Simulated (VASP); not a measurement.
# Sr3Hg under changes of volume

One of the cells (42.727 Å³/atom); the others are scaled copies at fixed shape and fractional positions:

```
Hg Sr
1.0
     5.54951    0.00000    0.00000
     0.00000    5.54951    0.00000
     0.00000    0.00000    5.54951
Hg Sr
1 3
Direct
  0.00000 0.00000 0.00000
  0.00000 0.50000 0.50000
  0.50000 0.00000 0.50000
  0.50000 0.50000 0.00000
```

The cell comes from a database or a generator and needn't be the stable form of this composition.

| Property | Result |
| --- | --- |
| Program | VASP 6.6.1 |
| Functional | PBE |
| Potentials or basis | VASP PAW PBE potentials, release 64 (Hg, Sr_sv) |
| Cutoff | 520 eV |
| k mesh | 5 × 5 × 5 |
| Occupations | fermi-dirac, width 0.05 eV |
| Spin | no spin polarisation |

```tsv
volume (Å³/atom)	energy over the lowest point (meV/atom)	pressure (GPa)
39.376	?	?
40.214	1.86	0.5
41.052	0.00	0.2
42.727	0.93	-0.4
43.565	3.44	-0.6
44.403	7.15	-0.8
```

What does the run at 39.376 Å³/atom give?

Energy over the lowest point 5.50 meV/atom; pressure 0.9 GPa.

Worked out: A Birch-Murnaghan fit of order 3 (a polynomial in V^(-2/3)) to the other rows has its minimum at 41.61 Å³/atom with B0 = V·E''(V) = 14.2 GPa and B' = 3.8. It gives 5.48 meV/atom at 39.376 Å³/atom, against the run's 5.50, and -dE/dV = 0.9 GPa, against 0.9.

Energies are extrapolated to zero smearing.

Run times: 6 timed runs behind this (PBE equation of state; inputs of 4 atoms) took 55 to 84 s of wall time each (median 79 s), on one MPI rank of AMD EPYC 7R43 (Zen 3). Launch command: `mpirun -np 1 vasp_std > vasp.out`. The hosts were shared with other jobs.
